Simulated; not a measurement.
All numbers below come from DFT PBE, scalar-relativistic, plane waves, PAW. All cells share a 420 eV cutoff and Γ-centred k meshes spaced at most about 0.3 Å⁻¹ (about 0.25 or finer for metals, 2π included). No spin polarisation in the final relaxations.

Temperature and zero-point effects are left out.

Two forms of In₂SbAs were relaxed alike.

A.

Space group Amm2 (No. 38). a = 3.802 Å, b = 9.907 Å, c = 6.244 Å, α = 90.00°, β = 90.00°, γ = 90.00°
```csv
atom,site,symmetry,x,y,z
In,4e,m..,0.5000,0.8194,0.5448
Sb,2b,mm2,0.5000,0.0000,0.1046
As,2a,mm2,0.0000,0.0000,0.7712
```

B.

Space group P-6m2 (No. 187). a = 5.334 Å, b = 5.334 Å, c = 5.929 Å, α = 90.00°, β = 90.00°, γ = 120.00°
```json
{"atom": "In", "site": "1d", "symmetry": "-6m2", "x": "0.3333", "y": "0.6667", "z": "0.5000"}
{"atom": "In", "site": "1a", "symmetry": "-6m2", "x": "0.0000", "y": "0.0000", "z": "0.0000"}
{"atom": "Sb", "site": "1b", "symmetry": "-6m2", "x": "0.0000", "y": "0.0000", "z": "0.5000"}
{"atom": "As", "site": "1f", "symmetry": "-6m2", "x": "0.6667", "y": "0.3333", "z": "0.5000"}
```

Problem. Which is lower in energy, and by how much?

Solution. A is lower, by 0.32 eV/atom. A has space group Amm2 (No. 38), 29.4 Å³/atom and no gap on its mesh; B has space group P-6m2 (No. 187), 36.5 Å³/atom and no gap. Counting As or Sb atoms around In (for each partner element, those within 1.25 times its shortest distance or 1.15 times the sum of covalent radii, where it is the nearest in units of that sum or under 1.3; a plus sign parts groups by distance over the sum of covalent radii; a slash parts the counts of unlike sites), A has In 4+1 and B has In 2/6. The denser one is the lower, and pressure would at first widen the difference. Even the lower one lies +0.11 eV/atom against the reference forms of the elements (uncorrected), so neither is stable at this level. Both come from invented guesses. A third cell relaxed alike, in R3m (a Materials Project cell), lies 271 meV/atom below the lower of the two.

These runs have no spin–orbit coupling, which can matter for Sb. Cells relaxed within their symmetry can be saddle points.

Timing: 3 of the runs behind this (PBE cell relaxation; inputs of 4 atoms) needed 5.7 to 10 min of wall time each, on one thread of Intel Xeon at 2.7 GHz. Launch command: `dft run input.yaml --threads 1 --pin off --max-ram 2560MiB --backend cpu --events-out ev --progress --plain --runs-dir out`. The hosts were shared with other jobs. The program was a development build.
